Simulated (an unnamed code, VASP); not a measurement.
As: VASP and the unnamed code over several settings

```
As
1.0
     2.70368    0.00000    0.00000
     0.00000    2.70368    0.00000
     0.00000    0.00000    2.70368
As
1
Cartesian
  1.3518 1.3518 1.3518
```

This isn't the form of As at room conditions, which is rhombohedral.

Single points on this cell with VASP 6.6.1 and the unnamed code. Each row is one pair of runs. Alike in all rows: spin: off.

| level | k mesh | smearing | VASP's potentials, cutoff | unnamed code's potentials, cutoff | gap on the k mesh at the Fermi level (eV), VASP | gap on the k mesh at the Fermi level (eV), the unnamed code | pressure (GPa), VASP | pressure (GPa), the unnamed code |
| --- | --- | --- | --- | --- | --- | --- | --- | --- |
| LDA | 10 × 10 × 10 | fermi-dirac, width 0.05 eV | VASP PAW LDA potentials, release 64 (As), 520 eV | unnamed-code PAW, 420 eV | none | none | -2.9 | -3.2 |
| PBEsol | 10 × 10 × 10 | fermi-dirac, width 0.05 eV | VASP PAW PBE potentials, release 64 (As), 520 eV | unnamed-code PAW, 420 eV | none | none | -1.3 | -1.6 |
| PBE0 | 6 × 6 × 6 | fermi-dirac, width 0.05 eV | VASP PAW PBE potentials, release 64 (As), 520 eV | unnamed-code PAW, 420 eV | none | none | -2.2 | -1.7 |
| r2SCAN | 10 × 10 × 10 | fermi-dirac, width 0.05 eV | VASP PAW PBE potentials, release 64 (As), 520 eV | unnamed-code PAW, 500 eV | none | none | -0.2 | -0.2 |
| PBE | 10 × 10 × 10 | gaussian, width 0.022 eV | VASP PAW PBE potentials, release 64 (As), 520 eV | unnamed-code PAW, 420 eV | none | none | 2.5 | 2.3 |
| PBE | 10 × 10 × 10 | gaussian, width 0.023 eV | VASP PAW PBE potentials, release 64 (As), 520 eV | unnamed-code PAW, 420 eV | none | none | 2.5 | 2.3 |
| PBE | 10 × 10 × 10 | gaussian, width 0.024 eV | VASP PAW PBE potentials, release 64 (As), 520 eV | unnamed-code PAW, 420 eV | none | none | 2.5 | 2.3 |
| PBE | 10 × 10 × 10 | gaussian, width 0.025 eV | VASP PAW PBE potentials, release 64 (As), 520 eV | unnamed-code PAW, 420 eV | none | none | 2.5 | 2.3 |

Pressure (GPa): the two programs differ by at most 0.52.

A gap of «none» marks a metal or a gap that the smearing closes.

Caveats: the k mesh is coarse (spacing up to 0.39 Å⁻¹), so the values aren't converged, least of all with exact exchange (some rows); the PAW data sets were made with another functional, which shifts forces and pressure a little (VASP); the PAW data sets come from PBE, with cores solved anew for the run's functional, which leaves a small shift of forces and pressure (unnamed code); the thresholds are loose for stress (unnamed code).

Wall times: PBE single point in the unnamed code (4 runs), 0.49 to 0.62 s each on 2 threads; LDA single point in the unnamed code, 4.6 s on 2 threads. Between them, the runs used 1 to 2 threads of various AMD EPYC, Arm Neoverse and Intel Xeon processors. The times give a sense of scale, and aren't a controlled comparison. The hosts were shared, so the times are rough. The unnamed code was a development build.
